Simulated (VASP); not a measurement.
# HfB (Fm-3m) in VASP: further runs

One crystal, HfB, is run at these levels: PBE; tasks: single point.

All numbers are computed with VASP 6.6.1; they aren't measurements. Logs are shortened: lines on timing, memory, paths and dates and some standing lists are left out, and cuts for length are marked.

## (1) Starting point

The structure is cubic, space group Fm-3m (No. 225). The conventional cell has a = 4.620 Å, b = 4.620 Å, c = 4.620 Å, α = 90.00°, β = 90.00°, γ = 90.00°. Hf (site symmetry m-3m) is surrounded by 6 B at 2.31 Å. B (site symmetry m-3m) is surrounded by 6 Hf at 2.31 Å.

## (2) Single point, PBE

Contents of INCAR:

```
SYSTEM = HfB
  PREC = Accurate
  ENCUT = 520
  EDIFF = 1E-7
  ISMEAR = 0
  SIGMA = 0.2
  LREAL = Auto
  LASPH = .TRUE.
  NELM = 100
  ALGO = Normal
  ISIF = 2
  LWAVE = .FALSE.
  LCHARG = .FALSE.
  GGA = PE
  ADDGRID = .FALSE.
```

Contents of KPOINTS:

```
Automatic mesh
0
G
  15 15 15
  0 0 0
```

Contents of POSCAR:

```
HfB
1.0
    0.0000000000      2.3100000000      2.3100000000
    2.3100000000      0.0000000000      2.3100000000
    2.3100000000      2.3100000000      0.0000000000
Hf B
1 1
Direct
    0.5151560000      0.4972490000      0.5170180000
   -0.0078840000     -0.0130770000      0.0248910000
```

Potentials or basis: VASP PAW PBE potentials, release 64 (Hf_pv, B_s).

Started as:

```console
cat potpaw_PBE.64/Hf_pv/POTCAR potpaw_PBE.64/B_s/POTCAR > POTCAR
mpirun -np 1 vasp_std > vasp.out
```

OUTCAR:

```text
SYSTEM = HfB
   PREC = Accurate
   ENCUT = 520
   EDIFF = 1E-7
   ISMEAR = 0
   LREAL = Auto
   LASPH = .TRUE.
   NELM = 100
   ISIF = 2
   GGA = PE

 Found   1688 irreducible k-points:

 Following reciprocal coordinates:
            Coordinates               Weight
  0.000000  0.000000  0.000000      1.000000
  0.066667  0.000000  0.000000      2.000000
  0.000000  0.066667  0.000000      2.000000
  0.000000  0.000000  0.066667      2.000000
  0.066667  0.066667  0.066667      2.000000
  0.133333  0.000000  0.000000      2.000000
   k-points           NKPTS =   1688   k-points in BZ     NKDIM =   1688   number of bands    NBANDS=     10
   number of dos      NEDOS =    301   number of ions     NIONS =      2
   total plane-waves  NPLWV =  13824
   dimension x,y,z NGX =    24 NGY =   24 NGZ =   24
   dimension x,y,z NGXF=    48 NGYF=   48 NGZF=   48
   ions per type =               1   1
   NGX,Y,Z   is equivalent  to a cutoff of  12.21, 12.21, 12.21 a.u.
   NGXF,Y,Z  is equivalent  to a cutoff of  24.43, 24.43, 24.43 a.u.
 SYSTEM =  HfB
   PREC   = accura    normal or accurate (medium, high low for compatibility)
   ISTART =      0    job   : 0-new  1-cont  2-samecut
   ICHARG =      2    charge: 1-file 2-atom 10-const
   ISPIN  =      1    spin polarized calculation?
   LNONCOLLINEAR =      F non collinear calculations
   LSORBIT =      F    spin-orbit coupling
   LASPH  =      T    aspherical Exc in radial PAW
   ENCUT  =  520.0 eV  38.22 Ry    6.18 a.u.   6.07  6.07  6.07*2*pi/ulx,y,z
   NELM   =    100;   NELMIN=  2; NELMDL= -5     # of ELM steps
   EDIFF  = 0.1E-06   stopping-criterion for ELM
   LREAL  =      T    real-space projection
   EDIFFG = 0.1E-05   stopping-criterion for IOM
   NSW    =      0    number of steps for IOM
   IBRION =     -1    ionic relax: 0-MD 1-quasi-New 2-CG
   NFREE  =      0    steps in history (QN), initial steepest desc. (CG)
   ISIF   =      2    stress and relaxation
   ISYM   =      2    0-nonsym 1-usesym 2-fastsym
   POTIM  = 0.5000    time-step for ionic-motion
   TEBEG  =    0.0;   TEEND  =   0.0 temperature during run
   PSTRESS=    0.0 pullay stress
   NELECT =      13.0000    total number of electrons
   NUPDOWN=      -1.0000    fix difference up-down
   EMIN   =  10.00;   EMAX   =-10.00  energy-range for DOS
   EFERMI =   0.00;   METHOD = LEGACY
   ISMEAR =     0;   SIGMA  =   0.20  broadening in eV -4-tet -1-fermi 0-gaus
   EFERMI_NEDOS =   21; number of points for ismear=-14 and -15
   IALGO  =     38    algorithm
   IMIX   =      4    mixing-type and parameters
     AMIX     =   0.40;   BMIX     =  1.00
     AMIX_MAG =   1.60;   BMIX_MAG =  1.00
  volume/ion in A,a.u.               =      12.33        83.18
  Fermi-wavevector in a.u.,A,eV,Ry     =   1.322617  2.499383 23.800871  1.749315
  Thomas-Fermi vector in A             =   2.452285
   LORBIT       =      0    0 simple, 1 ext, 2 COOP (PROOUT), +10 PAW based schemes
   GGA     = PE    functional components
   LHFCALC =     F    Hartree Fock is set to
   AEXX    =    0.0000 exact exchange contribution
   IVDW    =     0    specifies the selected vdW correction
   LEPSILON=     F    determine dielectric tensor
   LRPA    =     F    only Hartree local field effects (RPA)
 non-spin polarized calculation
 Gauss-broadening in eV      SIGMA  =   0.20
  energy-cutoff  :      520.00
  volume of cell :       24.65
 maximum number of plane-waves:       680
   NGX = 13   NGY = 13   NGZ = 13

 number of electron      13.0000000 magnetization

 Free energy of the ion-electron system (eV)
  ---------------------------------------------------
  ext. energy  EPLUGINS =         0.00000000
  ---------------------------------------------------
  free energy    TOTEN  =       -17.12029651 eV

  energy without entropy =      -17.10071855  energy(sigma->0) =      -17.11050753

 E-fermi :   5.7545     XC(G=0): -12.2652

 val. band max:        5.7538579449   @ k =  -0.0667   0.1333   0.3333
 cond. band min:       5.7557193588   @ k =   0.2667  -0.0667   0.0667
 fundamental gap:      0.0018614138
 Fermi energy:         5.7545255401

 k-point     1 :       0.0000    0.0000    0.0000
  band No.  band energies     occupation
      1     -22.5786      2.00000
      2     -22.5720      2.00000
      3     -22.5705      2.00000
      4      -3.8399      2.00000
      5       7.7802      0.00000
      6       7.7933      0.00000
      7       7.9316      0.00000
      8       9.1563      0.00000
      9       9.6592      0.00000
     10       9.8561      0.00000

 k-point     2 :       0.0667    0.0000    0.0000
  band No.  band energies     occupation
      1     -22.6078      2.00000
      2     -22.5796      2.00000
      3     -22.5745      2.00000
      4      -3.7105      2.00000
      5       7.3275      0.00000
      6       7.7050      0.00000
      7       7.8409      0.00000
      8       8.6895      0.00000
      9       8.9259      0.00000
     10       9.9886      0.00000

 k-point     3 :       0.0000    0.0667    0.0000
  band No.  band energies     occupation
      1     -22.6085      2.00000
      2     -22.5788      2.00000
      3     -22.5746      2.00000
      4      -3.7104      2.00000
      5       7.3163      0.00000
      6       7.7121      0.00000
      7       7.8478      0.00000
      8       8.7569      0.00000
      9       8.9054      0.00000
     10       9.8939      0.00000

 k-point     4 :       0.0000    0.0000    0.0667
  band No.  band energies     occupation
      1     -22.6086      2.00000
      2     -22.5787      2.00000
      3     -22.5747      2.00000
      4      -3.7103      2.00000
      5       7.3155      0.00000
      6       7.7120      0.00000
      7       7.8487      0.00000
      8       8.7762      0.00000
      9       8.8904      0.00000
     10       9.8857      0.00000

 k-point     5 :       0.0667    0.0667    0.0667
  band No.  band energies     occupation
      1     -22.6076      2.00000
      2     -22.5796      2.00000
      3     -22.5746      2.00000
      4      -3.7106      2.00000
      5       7.3317      0.00000
      6       7.7013      0.00000
      7       7.8381      0.00000
      8       8.6888      0.00000
      9       8.9128      0.00000
     10      10.0202      0.00000

 k-point     6 :       0.1333    0.0000    0.0000
  band No.  band energies     occupation
      1     -22.7020      2.00000
      2     -22.5895      2.00000
      3     -22.5842      2.00000
      4      -3.3344      2.00000
      5       6.4294      0.00000
      6       7.0822      0.00000
      7       7.1515      0.00000
      8       8.7168      0.00000
      9       8.7997      0.00000
     10      10.3439      0.00000

 [... further k-points ...]

------------------------ aborting loop because EDIFF is reached ----------------------------------------

  FORCE on cell =-STRESS in cart. coord.  units (eV):
  Direction    XX          YY          ZZ          XY          YZ          ZX
  --------------------------------------------------------------------------------------
  -------------------------------------------------------------------------------------
  Total        4.6938843      4.7550173      5.0030316     -0.0042208     -0.0597620     -0.0092534
  in kB      305.0542105    309.0272319    325.1456055     -0.2743070     -3.8839136     -0.6013727
  external PRESSURE =     313.0756827 kB  Pullay stress =       0.0000000 kB

 VOLUME and BASIS-vectors are now :
 -----------------------------------------------------------------------------
  energy-cutoff  :      520.00
  volume of cell :       24.65
      direct lattice vectors                 reciprocal lattice vectors
     0.000000000  2.310000000  2.310000000    -0.216450216  0.216450216  0.216450216
     2.310000000  0.000000000  2.310000000     0.216450216 -0.216450216  0.216450216
     2.310000000  2.310000000  0.000000000     0.216450216  0.216450216 -0.216450216

 POSITION                                       TOTAL-FORCE (eV/Angst)
 -----------------------------------------------------------------------------------
      2.34296      2.38432      2.33866        -0.064340     -0.400461     -0.902121
      2.33729      2.34929      4.57158         0.064340      0.400461      0.902121
 -----------------------------------------------------------------------------------
    total drift:                                0.000884     -0.000663      0.000945

  FREE ENERGIE OF THE ION-ELECTRON SYSTEM (eV)
  ---------------------------------------------------
  free  energy   TOTEN  =       -17.1202965127 eV

  energy  without entropy=      -17.1007185504  energy(sigma->0) =      -17.11050753
```

It took 4.2 min on 1 thread of Intel Xeon 6975P-C (Granite Rapids), shared host; peak memory 0.37 GiB.

The run converged, but some of its settings lie outside the range that counts as converged, so its numbers aren't taken as properties of the crystal.

Results:

| Property | Result |
| --- | --- |
| Free energy | -17.1203 eV |
| Pressure | 31.3 GPa |
| Largest force | 0.989 eV/Å |
| Band gap on the k mesh | none (metal or under the smearing width) |

## (3) Single point, PBE

INCAR: that of step 2 with these lines changed.

```diff
@@ -3,6 +3,6 @@
   ENCUT = 520
-  EDIFF = 1E-7
+  EDIFF = 1E-5
   ISMEAR = 0
   SIGMA = 0.2
-  LREAL = Auto
+  LREAL = .FALSE.
   LASPH = .TRUE.
```

KPOINTS is that of step 2.

Contents of POSCAR:

```
HfB
1.0
    0.0000000000      2.3100000000      2.3100000000
    2.3100000000      0.0000000000      2.3100000000
    2.3100000000      2.3100000000      0.0000000000
Hf B
1 1
Direct
    0.5000000000      0.5000000000      0.5000000000
    0.0000000000      0.0000000000      0.0000000000
```

Potentials or basis: VASP PAW PBE potentials, release 64 (Hf_pv, B_s).

Started as:

```console
cat potpaw_PBE.64/Hf_pv/POTCAR potpaw_PBE.64/B_s/POTCAR > POTCAR
mpirun -np 1 vasp_std > vasp.out
```

Run time: 7.2 s. Hardware: 1 thread of Intel Xeon 6975P-C (Granite Rapids), shared host; peak memory 0.16 GiB.

These settings aren't checked as converged: the numbers below hold their error.

What came out:

```yaml
Free_energy: -17.1614 eV
Pressure: 30.7 GPa
Band_gap_on_the_k_mesh: none (metal or under the smearing width)
```

Caveat: the pressure on the cell as given is tens of GPa.
